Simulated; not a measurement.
TiSe, DFT, PBEsol, PAW with the program's default frozen-core files, scalar-relativistic, run on 1 thread of Arm Neoverse V1 on a shared host.

The geometry is COD entry 9008919, unchecked; take it as a test cell. The listed cell was then made from it by scaling, straining or moving an atom.

Command: `dft run input.yaml --threads 1 --pin off --max-ram 4096MiB --backend cpu --events-out ev --progress --plain --runs-dir out`

```yaml
crystal:
  lattice:
    - [3.5589980895, -0.0355899809, -0.0355899809]
    - [-1.8103208724, 3.099977748, -0.0130268371]
    - [-0.0622, -0.0622, 6.22]
  atoms:
    - { symbol: Ti, position: [0.0, 0.0, 0.0] }
    - { symbol: Ti, position: [0.0, 0.0, 0.5] }
    - { symbol: Se, position: [0.3333333333, 0.6666666667, 0.25] }
    - { symbol: Se, position: [0.6666666667, 0.3333333333, 0.75] }
kpoints:
  mp_grid: { grid: [11, 11, 6] }
scf:
  occupations: { method: fermi_dirac, width: 0.05 }
hamiltonian:
  xc: pbesol
  pseudopotentials: { kind: paw }
output:
  forces: true
  stress: true
  eigenvalues: true
  efg: { contact_densities: true }
```

Problem. How large is the problem that the program sets up?

Solution. 364 irreducible k-points, 1307 plane waves at Γ, 34 bands.

Problem. About how long does it take, and how much memory does it use?

Solution. 47 s of wall time for 7 SCF iterations, with a peak of 0.83 GiB. Times on shared machines scatter by tens of per cent.

Problem. And the same cell and mesh by crystal-made all-electron datasets, asked for forces, stress, eigenvalues, efg, on the same hardware?

Solution. 95 s, peak memory 1.6 GiB.
